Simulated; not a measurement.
A series in volume scale on YSe

Results calculated with an electronic-structure code, not measured. Periodic Kohn-Sham DFT of a crystal at fixed atoms, scaled to volume_scale times the given cell; pressure positive in compression, energy less spherical unpolarised free atoms, largest_vzz the field gradient of largest size among the nuclei.

The cell before it is scaled or strained (space group Fm-3m, No. 225):
```
CELL_PARAMETERS angstrom
0.00000 2.87500 2.87500
2.87500 0.00000 2.87500
2.87500 2.87500 0.00000
ATOMIC_POSITIONS crystal
Y 0.00000 0.00000 0.00000
Se 0.50000 0.50000 0.50000
```

Settings of every row: method all-electron LAPW; functional PBE; relativity scalar; k mesh 7x7x7; filling fermi-dirac; smearing width 0.03 eV; basis error target 0.25 meV/atom; nucleus gaussian.

Atom start moment: 0 on all atoms.

```
row  volume scale  V (Å³/atom)  energy less free atoms (eV/atom)  pressure (GPa)
  1        0.9405        22.35                           -5.7845           6.631
  2          0.97       23.051                           -5.8066           3.554
  3             1       23.764                                 ?               ?
  4          1.03       24.477                            -5.815          -1.388
  5          1.06       25.189                           -5.8044          -3.324
```

Question: what energy less free atoms and pressure should row 3 give?

Worked fit of energy less free atoms. Take u = (V_r/V)^(2/3) − 1 with V_r = 23.764 Å³ an atom, which is twice the finite (Eulerian) strain; such expansions in the strain, on which the Birch-Murnaghan equation of state is built, carry the rest volume and the bulk modulus. The shown rows have u = 0.04174, 0.02052, -0.01952, -0.03808. Least squares give energy less free atoms = −5.8163 + 0.1993 × u + 13.463 × u² eV/atom; a straight line predicts inner rows, each left out in turn, worse (root mean square 0.012 against 0.00015 eV/atom). The rows lie off it by 0.0000, -0.0001, 0.0001, 0.0000. Its lowest point lies at u = -0.0074, or V = 24.03 Å³ an atom, and the curvature there gives the bulk modulus at fixed shape and fractions, B = (4/9)(1 + u)² E″(u)/V = 78.6 GPa. The withheld row has u = 0, so the fit gives −5.8163 + 0.1993 × (0) + 13.463 × (0)² = -5.8163 eV/atom.

The calculation gave -5.8163 eV/atom. The fit meets it to the printed digit.

Worked fit of pressure. Take u = (V_r/V)^(2/3) − 1 with V_r = 23.764 Å³ an atom, which is twice the finite (Eulerian) strain; such expansions in the strain, on which the Birch-Murnaghan equation of state is built, carry the rest volume and the bulk modulus. The shown rows have u = 0.04174, 0.02052, -0.01952, -0.03808. Least squares give pressure = 0.8845 + 123.394 × u + 340.5 × u² GPa; a straight line predicts inner rows, each left out in turn, worse (root mean square 0.31 against 0.016 GPa). The rows lie off it by 0.003, -0.006, 0.006, -0.003 (root mean square 0.0047 GPa). The pressure vanishes at u = -0.0073, or V = 24.03 Å³ an atom, and there the bulk modulus at fixed shape and fractions is B = −V dP/dV = (2/3)(1 + u) dP/du = 78.4 GPa. The withheld row has u = 0, so the fit gives 0.8845 + 123.394 × (0) + 340.5 × (0)² = 0.884 GPa.

The calculation gave 0.886 GPa. The fit lies 0.002 GPa (0.02 % of the column's range) below it; its largest miss of a shown row is 0.006 GPa.

Cost: 5 timed runs behind this (inputs of 2 atoms) took 6.6 to 13 s of wall time each (median 6.7 s), on one thread (processor not recorded). The program was a development build.
